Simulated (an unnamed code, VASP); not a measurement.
AlGaAs2 in VASP and in the unnamed code

File INCAR:

```
SYSTEM = AlGaAs2
ALGO = Normal
EDIFF = 1E-6
EDIFFG = -0.05
ENCUT = 600
IBRION = 2
ISIF = 3
ISMEAR = 0
LASPH = .True.
LCHARG = .False.
LREAL = .False.
LWAVE = .False.
NELM = 100
NSW = 80
PREC = Accurate
SIGMA = 0.1
```

Contents of KPOINTS:

```
k-points
0
Gamma
  6 6 4
  0 0 0
```

Contents of POSCAR:

```
AlGaAs2
1.0
    3.5995275633      0.0000000000      0.0000000000
    0.0000000000      3.5995275633      0.0000000000
    0.0000000000      0.0000000000      5.0658318495
Al Ga As
1 1 2
Direct
    0.5000000000      0.5000000000      0.5000000000
    0.0000000000      0.0000000000      0.0000000000
    0.5000000000      0.0000000000      0.7400513254
    0.0000000000      0.5000000000      0.2599486746
```

Input for the unnamed code:

```yaml
crystal:
  lattice:
    - [3.5995275633, 0.0, 0.0]
    - [0.0, 3.5995275633, 0.0]
    - [0.0, 0.0, 5.0658318495]
  atoms:
    - { symbol: Al, position: [0.5, 0.5, 0.5] }
    - { symbol: Ga, position: [0.0, 0.0, 0.0] }
    - { symbol: As, position: [0.5, 0.0, 0.7400513254] }
    - { symbol: As, position: [0.0, 0.5, 0.2599486746] }
basis:
  ecutwfc: 420
kpoints:
  mp_grid: { grid: [6, 6, 4] }
hamiltonian:
  xc: lda
scf:
  occupations: { method: gaussian, width: 0.1 }
output:
  forces: true
  stress: true
  eigenvalues: true
relax:
  adjacent_minimum: "off"
  f_tol: 0.05
  max_steps: 60
  cell: { stress_tol: 0.5 }
```

Alike in both runs: task relaxation of cell and atoms; functional LDA; k mesh 6 × 6 × 4; occupations gaussian, width 0.1 eV; no spin polarisation.

|  | VASP | unnamed code |
| --- | --- | --- |
| version | VASP 6.6.1 | unnamed code |
| potentials or method | VASP PAW LDA potentials, release 64 (Al, Ga_d, As) | scalar-relativistic, plane waves, PAW |
| plane-wave cutoff (eV) | 600 | 420 |
| valence electrons in the cell | 26 | 46 |

|  | VASP | unnamed code | unnamed code less VASP |
| --- | --- | --- | --- |
| gap on the k mesh at the Fermi level, each at its own relaxed structure (eV) | 1.02 | 1.03 | +0.006 |
| relaxed volume (Å³/atom) | 22.30 | 22.13 | -0.166 |
| relaxed cell length with the largest relative difference (Å) | 3.988 | 3.976 | -0.0121 |
| energy change over the relaxation (meV/atom) | -632 | -607 | +24.4 |

The two sets of potentials don't hold the same shells in valence.

Caveats: the volume moved by over 15 % (VASP). A k mesh can miss the band edges.

How long it took:

- unnamed code: 47 s of wall time on 1 thread of a virtual AMD Turin (Zen 5), started by `dft run input.yaml --threads 1 --pin off --max-ram 2560MiB --backend cpu --events-out ev --progress --plain --runs-dir out`.

Each run was timed once on a host shared with other jobs, which can slow it. The unnamed code's time covers its whole relaxation, of 8 steps. The unnamed code was a development build. These times show the scale of the cost.
